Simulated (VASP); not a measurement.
# LiHF2 (R-3m) in VASP: further runs

The runs below take LiHF2 through single point, relaxation of cell and atoms, with PBE.

Program: VASP 6.6.1. These are calculated values, not measurements. Logs are shortened: lines on timing, memory, paths and dates and some standing lists are left out, and cuts for length are marked.

### 1 Starting point

The structure is trigonal, space group R-3m (No. 166). The conventional cell has a = 3.046 Å, b = 3.046 Å, c = 13.249 Å, α = 90.00°, β = 90.00°, γ = 120.00°. Around Li (site symmetry -3m) lie 6 F at 2.05 Å. Around H (site symmetry -3m) lie 2 F at 1.15 Å. Around F (site symmetry 3m) lie 1 H at 1.15 Å.

The cell comes from a database or a generator and needn't be the stable form of this composition.

### 2 Single point, PBE

Contents of INCAR:

```
  PREC = Accurate
  ENCUT = 520
  EDIFF = 1E-7
  ISMEAR = 0
  SIGMA = 0.02
  LREAL = False
  LASPH = True
  NELM = 100
  ALGO = Fast
  ISIF = 2
  LWAVE = False
  LCHARG = False
  GGA = PE
  NBANDS = 17
```

Contents of KPOINTS:

```
regular mesh
0
Gamma
  9 9 9
```

Contents of POSCAR:

```
LiHF2
1.0
    1.5229457969      0.8792729973      4.4164152084
   -1.5229457969      0.8792729973      4.4164152084
    0.0000000000     -1.7585465001      4.4164151078
Li H F
1 1 2
Direct
    0.0000000000      0.0000000000      0.0000000000
    0.5000000000      0.5000000000      0.5000000000
    0.4134979631      0.4134979631      0.4134979631
    0.5865020369      0.5865020369      0.5865020369
```

Potentials or basis: VASP PAW PBE potentials, release 64 (Li_sv, H, F).

Command:

```bash
$ cat potpaw_PBE.64/Li_sv/POTCAR potpaw_PBE.64/H/POTCAR potpaw_PBE.64/F/POTCAR > POTCAR
$ mpirun -np 1 vasp_std > vasp.out
```

OUTCAR:

```text
PREC = Accurate
   ENCUT = 520
   EDIFF = 1E-7
   ISMEAR = 0
   LREAL = False
   LASPH = True
   NELM = 100
   ISIF = 2
   GGA = PE

 ion  position               nearest neighbor table
   1  0.000  0.000  0.000-   4 2.05   3 2.05   4 2.05   4 2.05   3 2.05   3 2.05
   2  0.500  0.500  0.500-   3 1.15   4 1.15
   3  0.413  0.413  0.413-   2 1.15   1 2.05   1 2.05   1 2.05
   4  0.587  0.587  0.587-   2 1.15   1 2.05   1 2.05   1 2.05

  LATTYP: Found a trigonal (rhomboedric) cell.
 ALAT       =     4.7536520905
 COS(alpha) =     0.7947211992

  Lattice vectors:

 A1 = (   1.5229457969,   0.8792729973,   4.4164152084)
 A2 = (  -1.5229457969,   0.8792729973,   4.4164152084)
 A3 = (   0.0000000000,  -1.7585465001,   4.4164151078)

Analysis of symmetry for initial positions (statically):
=====================================================================
 Subroutine PRICEL returns:
 Original cell was already a primitive cell.

 Routine SETGRP: Setting up the symmetry group for a
 trigonal (rhombohedral) supercell.

 Subroutine GETGRP returns: Found 12 space group operations
 (whereof 12 operations were pure point group operations)
 out of a pool of 12 trial point group operations.

The static configuration has the point symmetry D_3d.

Analysis of symmetry for dynamics (positions and initial velocities):
=====================================================================
 Subroutine PRICEL returns:
 Original cell was already a primitive cell.

 Routine SETGRP: Setting up the symmetry group for a
 trigonal (rhombohedral) supercell.

 Subroutine GETGRP returns: Found 12 space group operations
 (whereof 12 operations were pure point group operations)
 out of a pool of 12 trial point group operations.

The dynamic configuration has the point symmetry D_3d.

 Subroutine INISYM returns: Found 12 space group operations
 (whereof 12 operations are pure point group operations),
 and found     1 'primitive' translations

----------------------------------------------------------------------------------------

                                     Primitive cell

  volume of cell :      35.4837

  direct lattice vectors                    reciprocal lattice vectors
     1.522945797  0.879272997  4.416415208     0.328311094  0.189550495  0.075476003
    -1.522945797  0.879272997  4.416415208    -0.328311094  0.189550495  0.075476003
     0.000000000 -1.758546500  4.416415108     0.000000000 -0.379100999  0.075475981

  length of vectors
     4.753652090  4.753652090  4.753652090     0.386541319  0.386541319  0.386541319

  position of ions in fractional coordinates (direct lattice)
     0.000000000  0.000000000  0.000000000
     0.500000000  0.500000000  0.500000000
     0.413497963  0.413497963  0.413497963
     0.586502037  0.586502037  0.586502037

  ion indices of the primitive-cell ions
   primitive index   ion index
                 1           1
                 2           2
                 3           3
                 4           4

----------------------------------------------------------------------------------------

 KPOINTS: regular mesh

Automatic generation of k-mesh.
 Grid dimensions read from file:
 generate k-points for:    9    9    9

 Generating k-lattice:

  Cartesian coordinates                     Fractional coordinates (reciprocal lattice)
     0.036479010  0.021061166  0.008386223     0.111111111 -0.000000000 -0.000000000
    -0.036479010  0.021061166  0.008386223    -0.000000000  0.111111111 -0.000000000
     0.000000000 -0.042122333  0.008386220     0.000000000  0.000000000  0.111111111

  Length of vectors
     0.042949035  0.042949035  0.042949035

  Shift w.r.t. Gamma in fractional coordinates (k-lattice)
     0.000000000  0.000000000  0.000000000

 Subroutine IBZKPT returns following result:
 ===========================================

 Found     85 irreducible k-points:

 Following reciprocal coordinates:
            Coordinates               Weight
  0.000000  0.000000  0.000000      1.000000
  0.111111  0.000000 -0.000000      6.000000
  0.222222 -0.000000  0.000000      6.000000
  0.333333 -0.000000  0.000000      6.000000
  0.444444 -0.000000  0.000000      6.000000
  0.111111  0.111111 -0.000000      6.000000
[... 16 lines left out ...]
 -0.333333  0.333333  0.000000      6.000000
  0.444444  0.444444  0.000000      6.000000
 [... further k-points ...]
   k-points           NKPTS =     85   k-points in BZ     NKDIM =     85   number of bands    NBANDS=     17
   number of dos      NEDOS =    301   number of ions     NIONS =      4
   total plane-waves  NPLWV =  46656
   dimension x,y,z NGX =    36 NGY =   36 NGZ =   36
   dimension x,y,z NGXF=    72 NGYF=   72 NGZF=   72
   ions per type =               1   1   2
   NGX,Y,Z   is equivalent  to a cutoff of  12.59, 12.59, 12.59 a.u.
   NGXF,Y,Z  is equivalent  to a cutoff of  25.18, 25.18, 25.18 a.u.
 SYSTEM =  unknown system
   PREC   = accura    normal or accurate (medium, high low for compatibility)
   ISTART =      0    job   : 0-new  1-cont  2-samecut
   ICHARG =      2    charge: 1-file 2-atom 10-const
   ISPIN  =      1    spin polarized calculation?
   LNONCOLLINEAR =      F non collinear calculations
   LSORBIT =      F    spin-orbit coupling
   LASPH  =      T    aspherical Exc in radial PAW
   ENCUT  =  520.0 eV  38.22 Ry    6.18 a.u.   8.84  8.84  8.84*2*pi/ulx,y,z
   NELM   =    100;   NELMIN=  2; NELMDL= -5     # of ELM steps
   EDIFF  = 0.1E-06   stopping-criterion for ELM
   LREAL  =      F    real-space projection
   EDIFFG = 0.1E-05   stopping-criterion for IOM
   NSW    =      0    number of steps for IOM
   IBRION =     -1    ionic relax: 0-MD 1-quasi-New 2-CG
   NFREE  =      0    steps in history (QN), initial steepest desc. (CG)
   ISIF   =      2    stress and relaxation
   ISYM   =      2    0-nonsym 1-usesym 2-fastsym
   POTIM  = 0.5000    time-step for ionic-motion
   TEBEG  =    0.0;   TEEND  =   0.0 temperature during run
   PSTRESS=    0.0 pullay stress
   NELECT =      18.0000    total number of electrons
   NUPDOWN=      -1.0000    fix difference up-down
   EMIN   =  10.00;   EMAX   =-10.00  energy-range for DOS
   EFERMI =   0.00;   METHOD = LEGACY
   ISMEAR =     0;   SIGMA  =   0.02  broadening in eV -4-tet -1-fermi 0-gaus
   EFERMI_NEDOS =   21; number of points for ismear=-14 and -15
   IALGO  =     68    algorithm
   IMIX   =      4    mixing-type and parameters
     AMIX     =   0.40;   BMIX     =  1.00
     AMIX_MAG =   1.60;   BMIX_MAG =  1.00
  volume/ion in A,a.u.               =       8.87        59.86
  Fermi-wavevector in a.u.,A,eV,Ry     =   1.305637  2.467297 23.193697  1.704689
  Thomas-Fermi vector in A             =   2.436493
   LORBIT       =      0    0 simple, 1 ext, 2 COOP (PROOUT), +10 PAW based schemes
   GGA     = PE    functional components
   LHFCALC =     F    Hartree Fock is set to
   AEXX    =    0.0000 exact exchange contribution
   IVDW    =     0    specifies the selected vdW correction
   LEPSILON=     F    determine dielectric tensor
   LRPA    =     F    only Hartree local field effects (RPA)
 non-spin polarized calculation
 RMM-DIIS sequential band-by-band and
 Gauss-broadening in eV      SIGMA  =   0.02
  energy-cutoff  :      520.00
  volume of cell :       35.48
 maximum number of plane-waves:       967
   NGX = 17   NGY = 17   NGZ = 17

 number of electron      18.0000000 magnetization

 Free energy of the ion-electron system (eV)
  ---------------------------------------------------
  ext. energy  EPLUGINS =         0.00000000
  ---------------------------------------------------
  free energy    TOTEN  =       -18.22631506 eV

  energy without entropy =      -18.22631506  energy(sigma->0) =      -18.22631506

 E-fermi :  -3.0207     XC(G=0):  -8.8281

 val. band max:       -3.1076958223   @ k =   0.4444   0.4444   0.3333
 cond. band min:       4.9396744280   @ k =   0.0000   0.0000   0.0000
 fundamental gap:      8.0473702502
 Fermi energy:        -3.0206908556

 k-point     1 :       0.0000    0.0000    0.0000
  band No.  band energies     occupation
      1     -43.8241      2.00000
      2     -23.9885      2.00000
      3     -22.6031      2.00000
      4      -8.5721      2.00000
      5      -3.5133      2.00000
      6      -3.5133      2.00000
[... 9 lines left out ...]
     16      20.0506      0.00000
     17      20.0506      0.00000

 k-point     2 :       0.1111    0.0000   -0.0000
  band No.  band energies     occupation
      1     -43.8219      2.00000
      2     -23.9592      2.00000
      3     -22.5926      2.00000
      4      -8.5205      2.00000
      5      -3.7938      2.00000
      6      -3.5501      2.00000
[... 9 lines left out ...]
     16      17.8573      0.00000
     17      20.0489      0.00000

 k-point     3 :       0.2222   -0.0000    0.0000
  band No.  band energies     occupation
      1     -43.8163      2.00000
      2     -23.8832      2.00000
      3     -22.5652      2.00000
      4      -8.3884      2.00000
      5      -4.3856      2.00000
      6      -3.7784      2.00000
[... 9 lines left out ...]
     16      16.2146      0.00000
     17      19.9386      0.00000

 k-point     4 :       0.3333   -0.0000    0.0000
  band No.  band energies     occupation
      1     -43.8099      2.00000
      2     -23.7938      2.00000
      3     -22.5352      2.00000
      4      -8.2374      2.00000
      5      -4.9562      2.00000
      6      -4.1126      2.00000
[... 9 lines left out ...]
     16      16.1048      0.00000
     17      19.6011      0.00000
[... 343 lines left out ...]
      1     -43.8039      2.00000
      2     -23.6342      2.00000
      3     -22.6037      2.00000
      4      -7.8109      2.00000
      5      -5.1433      2.00000
      6      -4.4888      2.00000
[... 9 lines left out ...]
     16      15.8721      0.00000
     17      19.3111      0.00000

 k-point    23 :      -0.3333    0.3333    0.0000
  band No.  band energies     occupation
      1     -43.8028      2.00000
      2     -23.6443      2.00000
      3     -22.5637      2.00000
      4      -7.8945      2.00000
      5      -4.9242      2.00000
      6      -4.7715      2.00000
[... 9 lines left out ...]
     16      15.8231      0.00000
     17      19.9123      0.00000

 k-point    24 :       0.4444    0.4444    0.0000
  band No.  band energies     occupation
      1     -43.8058      2.00000
      2     -23.6299      2.00000
      3     -22.6525      2.00000
      4      -7.7215      2.00000
      5      -5.3338      2.00000
      6      -4.4373      2.00000
[... 9 lines left out ...]
     16      15.8663      0.00000
     17      19.6291      0.00000

 [... further k-points ...]

------------------------ aborting loop because EDIFF is reached ----------------------------------------

  FORCE on cell =-STRESS in cart. coord.  units (eV):
  Direction    XX          YY          ZZ          XY          YZ          ZX
  --------------------------------------------------------------------------------------
  -------------------------------------------------------------------------------------
  Total       -0.1031167     -0.1031167      0.0722839      0.0000000     -0.0000000      0.0000000
  in kB       -4.6559712     -4.6559712      3.2637940      0.0000000     -0.0000003      0.0000000
  external PRESSURE =      -2.0160494 kB  Pullay stress =       0.0000000 kB

 VOLUME and BASIS-vectors are now :
 -----------------------------------------------------------------------------
  energy-cutoff  :      520.00
  volume of cell :       35.48
      direct lattice vectors                 reciprocal lattice vectors
     1.522945797  0.879272997  4.416415208     0.328311094  0.189550495  0.075476003
    -1.522945797  0.879272997  4.416415208    -0.328311094  0.189550495  0.075476003
     0.000000000 -1.758546500  4.416415108     0.000000000 -0.379100999  0.075475981

 POSITION                                       TOTAL-FORCE (eV/Angst)
 -----------------------------------------------------------------------------------
      0.00000      0.00000      0.00000         0.000000      0.000000     -0.000000
      0.00000     -0.00000      6.62462        -0.000000      0.000000      0.000000
      0.00000     -0.00000      5.47854         0.000000      0.000000     -0.069859
      0.00000     -0.00000      7.77071         0.000000     -0.000000      0.069859
 -----------------------------------------------------------------------------------
    total drift:                               -0.000000     -0.000000      0.000000

  FREE ENERGIE OF THE ION-ELECTRON SYSTEM (eV)
  ---------------------------------------------------
  free  energy   TOTEN  =       -18.2263150600 eV

  energy  without entropy=      -18.2263150600  energy(sigma->0) =      -18.22631506
```

It took 95 s on 1 thread of AMD EPYC 9R45 (Zen 5), shared host; peak memory 0.19 GiB.

Results:

```yaml
Free_energy: -18.2263 eV
Largest_force: 0.070 eV/Å
Band_gap_on_the_k_mesh: 8.05 eV, indirect (least direct gap 8.24 eV)
```

Forces in eV/Å, atoms in the order of the input:
```
Li   0.000  0.000  0.000
H    0.000  0.000  0.000
F    0.000  0.000 -0.070
F    0.000  0.000  0.070
```

Levels at points of the mesh, in eV from the valence-band top:
| k point | band 5 | band 6 | band 7 | band 8 | band 9 | band 10 | band 11 | band 12 | band 13 | band 14 |
| --- | --- | --- | --- | --- | --- | --- | --- | --- | --- | --- |
| (0.00, 0.00, 0.00) | -0.41 | -0.41 | -0.22 | -0.19 | -0.19 | 8.05 | 12.79 | 16.63 | 18.14 | 19.47 |

Caveat: the cutoff is under 1.25 times the usual one of these potentials, so pressure, stress and relaxed cells hold a basis-set (Pulay) error; an odd mesh through Γ misses points on the zone boundary, where band edges often lie.

[end of part 1 of 2]
